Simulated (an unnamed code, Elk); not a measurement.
Volume dependence in TiO2 by APW+lo

```xyz
6
Lattice="4.5940 0.0000 0.0000 0.0000 4.5940 0.0000 0.0000 0.0000 2.9590" Properties=species:S:1:pos:R:3 pbc="T T T"
Ti    0.0000    0.0000    0.0000
Ti    2.2970    2.2970    1.4795
O     1.4058    1.4058    0.0000
O     0.8912    3.7028    1.4795
O     3.1882    3.1882    0.0000
O     3.7028    0.8912    1.4795
```

Atom numbers follow the list: Ti1, Ti2, O3, O4, O5, O6.

Conventional cell: a = 4.594 Å, b = 4.594 Å, c = 2.959 Å, α = 90.00°, β = 90.00°, γ = 90.00°. Around Ti (atom 1) lie 6 O at 1.94 to 1.99 Å. Around O (atom 3) lie 3 Ti at 1.94 to 1.99 Å.

The geometry is COD entry 9007432, unchecked; take it as a test cell.

Theory: DFT, PBE, all-electron APW+lo, Dirac cores, scalar-relativistic bands (Elk 11.2.3 with local patches).

Numerical set-up: a Γ-centred 5×5×8 k mesh, Fermi–Dirac smearing of 0.0544 eV, R·Kmax = 7.5 on the mean sphere radius, lmax = 10, no spin polarisation; the unnamed code's LAPW agrees with Elk's plain run of this crystal within 0.15 eV in the gap (where the two part, Elk's levels and gaps are left out).

Sphere radii are held at Ti 1.92, O 1.44 bohr in all runs.

```
             run  gap on the k mesh (eV)  sphere charge Ti1 (e)  sphere charge O3 (e)
V/V(cell) = 0.94                       ?                 19.270                 6.721
V/V(cell) = 0.96                       ?                 19.246                 6.709
V/V(cell) = 0.98                    1.98                 19.225                 6.697
V/V(cell) = 0.99                    1.95                 19.215                 6.692
   V/V(cell) = 1                    1.92                 19.205                 6.686
V/V(cell) = 1.01                    1.90                 19.195                 6.681
V/V(cell) = 1.02                    1.87                 19.186                 6.676
V/V(cell) = 1.04                    1.83                 19.169                 6.665
V/V(cell) = 1.06                       ?                 19.153                 6.656
```

(1) Give the missing entry: row "V/V(cell) = 1.06", column "gap on the k mesh (eV)".

(2) What belongs in the row "V/V(cell) = 0.96", column "gap on the k mesh (eV)"?

(3) Fill in "gap on the k mesh (eV)" for the row "V/V(cell) = 0.94".

Answers

(1) 1.78.

(2) 2.03.

(3) 2.08.

Wall time of the runs with 6 atoms in the input: unnamed code, 57 s on 2 threads of Intel Xeon Platinum 8488C (Sapphire Rapids). The hosts were shared with other jobs. The unnamed code was a development build.
